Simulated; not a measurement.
**Cu2O with phosphorus replacing O: field gradients at two levels of theory**

Cell: a supercell of Cu2O (cuprite type, Pn-3m) built from an entry of the Crystallography Open Database (COD), with the ions relaxed around the defect (PBE).

Space group P-43m (No. 215); a = 8.5200 Å.

| site | Wyckoff | site symmetry | x | y | z |
| --- | --- | --- | --- | --- | --- |
| Cu1 | 4e | .3m | 0.1421 | 0.1421 | 0.1421 |
| Cu2 | 12i | ..m | 0.1233 | 0.1233 | 0.6283 |
| Cu4 | 12i | ..m | 0.1293 | 0.6191 | 0.6191 |
| Cu8 | 4e | .3m | 0.6251 | 0.6251 | 0.6251 |
| P | 1a | -43m | 0.0000 | 0.0000 | 0.0000 |
| O34 | 3d | -42.m | 0.0000 | 0.0000 | 0.5000 |
| O36 | 3c | -42.m | 0.0000 | 0.5000 | 0.5000 |
| O40 | 1b | -43m | 0.5000 | 0.5000 | 0.5000 |
| O41 | 4e | .3m | 0.2673 | 0.2673 | 0.2673 |
| O42 | 4e | .3m | 0.2502 | 0.2502 | 0.7498 |

One atom of each set is listed.

First run. Level of theory: DFT, PBE, plane waves and PAW, scalar-relativistic, 420 eV cutoff, Γ-centred 2×2×2 k-points, Fermi–Dirac smearing 0.01 eV, cell charge -1.

| site | V_zz (10²¹ V/m²) | η |
| --- | --- | --- |
| Cu1 | -8.47 | 0.00 |
| Cu2 | -6.03 | 0.30 |
| Cu4 | -6.51 | 0.07 |
| Cu8 | -5.92 | 0.00 |
| P | 0.00 | – |
| O34 | -0.31 | 0.00 |
| O36 | 0.56 | 0.00 |
| O41 | -2.37 | 0.00 |
| O42 | -0.23 | 0.00 |

Second run. The same atoms and settings, except that the functional is r2SCAN and the cutoff is 500 eV.

**Question.** What does the second run give?

**Answer.** 

| site | V_zz | η | change of V_zz |
| --- | --- | --- | --- |
| Cu1 | -10.79 | 0.00 | -2.32 |
| Cu2 | -8.58 | 0.23 | -2.55 |
| Cu4 | -9.15 | 0.05 | -2.64 |
| Cu8 | -8.50 | 0.00 | -2.58 |
| P | 0.00 | – | 0.00 |
| O34 | -0.32 | 0.00 | -0.01 |
| O36 | 0.52 | 0.00 | -0.04 |
| O41 | -2.36 | 0.00 | +0.01 |
| O42 | -0.27 | 0.00 | -0.04 |

The largest change of V_zz is on Cu4, from -6.51 to -9.15. In per cent, |V_zz| changes by +27 to +43 on Cu, -6 to 0 on O (all sites that start above 0.5). Other sites without a gradient aren't listed.

The defect repeats with the cell of 48 atoms, so it feels its images: sites between two images don't show the values beside a lone defect, and zeros or small values of η there can come from the images' arrangement. Cu carries a gradient in the pure host already, so the values there aren't the defect's effect alone. The relaxation keeps the site symmetry -43m of the start, so the impurity can't leave its site; a start off the site could end lower. A uniform background compensates the cell's charge. Semilocal functionals underestimate gradients at Cu(I) with two or three neighbours, in Cu₂O by a fifth to nearly a half.
For the first run: With a gap of 0.6 eV on this mesh, small gradients can still move by 0.1 × 10²¹ V/m² or more as the k-mesh gets denser. The cell keeps the host's lattice, where the PBE pressure is 7 GPa (in a charged cell this depends on the convention for the mean potential).
For the second run: With a gap of 0.8 eV on this mesh, small gradients can still move by 0.1 × 10²¹ V/m² or more as the k-mesh gets denser.

Of two timed runs behind this (inputs of 48 atoms), the shorter took 95 s of wall time and the longer 4.6 min, on 4 threads of Arm Neoverse V1. Launch command: `dft run input.yaml --threads 4 --pin off --max-ram 8192MiB --backend cpu --events-out ev --progress --plain --runs-dir out`. The machines were shared, so the times are rough. The program was a development build.
